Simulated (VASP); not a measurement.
Runs of VASP 6.6.1 on W. It takes space group Im-3m (No. 229, cubic). Conventional cell: a = 3.182 Å, b = 3.182 Å, c = 3.182 Å, α = 90.00°, β = 90.00°, γ = 90.00°. Around W (site symmetry m-3m) lie 8 W at 2.76 Å. 

```tsv
task	cell	gap on the mesh (eV)	pressure (GPa)
single point	a relaxed cell with its volume scaled by 1.03	none	(a)
single point	a relaxed cell with its volume scaled by 0.97	none	9.9
single point	a relaxed cell with its volume scaled by 0.91	none	35.3
relaxation of cell and atoms	relaxed	none	0.0
single point	a relaxed cell with its volume scaled by 1.06	none	-15.6
```

Alike in all rows: level PBE; potentials or basis VASP PAW PBE potentials, release 64 (W_sv); no spin polarisation; k mesh 4 × 4 × 4; cutoff (eV) 520; smearing gaussian 0.1 eV; the mesh is coarse, so values aren't converged.

Q: Estimate the missing entries.

A: (a) -8.4.

Caveats: all runs use coarse meshes; the pressure on the cell as given is tens of GPa (some runs); the relaxation stopped at its first step, so nothing moved (some runs); so large a pressure means that the cell lies far from this level's equilibrium, or that cutoff or potentials fall short (some runs).

A k mesh can miss the band edges, and the runs leave out spin-orbit coupling on W.

A gap of «none» marks a metal or a gap under the smearing width.

Wall times: PBE cell relaxation, 4.8 s; PBE single point (4 runs), 4.5 to 5.4 s each. They ran on one MPI rank of Intel Xeon Platinum 8488C (Sapphire Rapids). Launch command: `mpirun -np 1 vasp_std > vasp.out`. This isn't a like-for-like benchmark. The hosts were shared with other jobs, which can slow a run.
